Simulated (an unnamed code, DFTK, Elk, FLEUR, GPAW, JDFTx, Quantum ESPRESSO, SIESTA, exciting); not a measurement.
**MgO: programs and potentials compared**

```
Mg O
1.0
     0.00000    2.09700    2.09700
     2.09700    0.00000    2.09700
     2.09700    2.09700    0.00000
Mg O
1 1
Direct
  0.00000 0.00000 0.00000
  0.50000 0.50000 0.50000
```

The cell is a database's computed one, not the measured one.

Alike in all runs: task band structure; functional LDA; k mesh 11 × 11 × 11; occupations fermi-dirac, width 0.05 eV; no spin polarisation; no spin-orbit coupling. LDA stands for any of its common fits. Pressure is positive in compression and, in plane waves, holds the error of the finite cutoff. Gaps are the smaller of the mesh's and the band path's.

```csv
program and potentials,plane-wave cutoff (eV),notes,band gap (eV),pressure (GPa)
"Quantum ESPRESSO, SG15 PBE 1.2",1197,potentials made for PBE,4.57,-3.46
"DFTK, SG15 1.2 (PBE)",1225,potentials made for PBE,4.57,-3.55
"unnamed code, all-electron LAPW, scalar-relativistic",-,-,4.78,-3.85
"JDFTx, PseudoDojo-SR-LDA-0.4.1-standard with smoothed tails",1143,-,4.82,-
"Elk, all-electron APW+lo",-,-,4.78,-
"FLEUR, all-electron, FLAPW",-,-,4.79,-
"Quantum ESPRESSO, PseudoDojo 0.4.1 SR LDA standard",1143,-,4.82,-4.03
"GPAW, the program's PAW data sets (release 1.2.1) made for this functional",800,-,?,?
"exciting, all-electron LAPW+lo, shipped species files, valence relativity iora*",-,-,4.78,-
"SIESTA, files PseudoDojo sr-lda-0.4.1-standard, DZP (energy shift 0.003 Ry; two zetas on semicore shells)",-,atomic basis,4.71,-0.30
"JDFTx, PseudoDojo-SR-LDA-0.4.1-standard",1143,-,4.82,-
```

Estimate from the other rows what the run with GPAW, the program's PAW data sets (release 1.2.1) made for this functional gave.

Band gap 4.80 eV; pressure -3.69 GPa. The other rows, which needn't bracket it: band gap 4.57 to 4.82; pressure -4.03 to -0.30.

Run times (inputs of 2 atoms): LDA band structure in the unnamed code, 5.3 s on one thread. The times give a sense of scale. The hosts were shared, and the unnamed code was a development build. The version of Quantum ESPRESSO was 7.5.
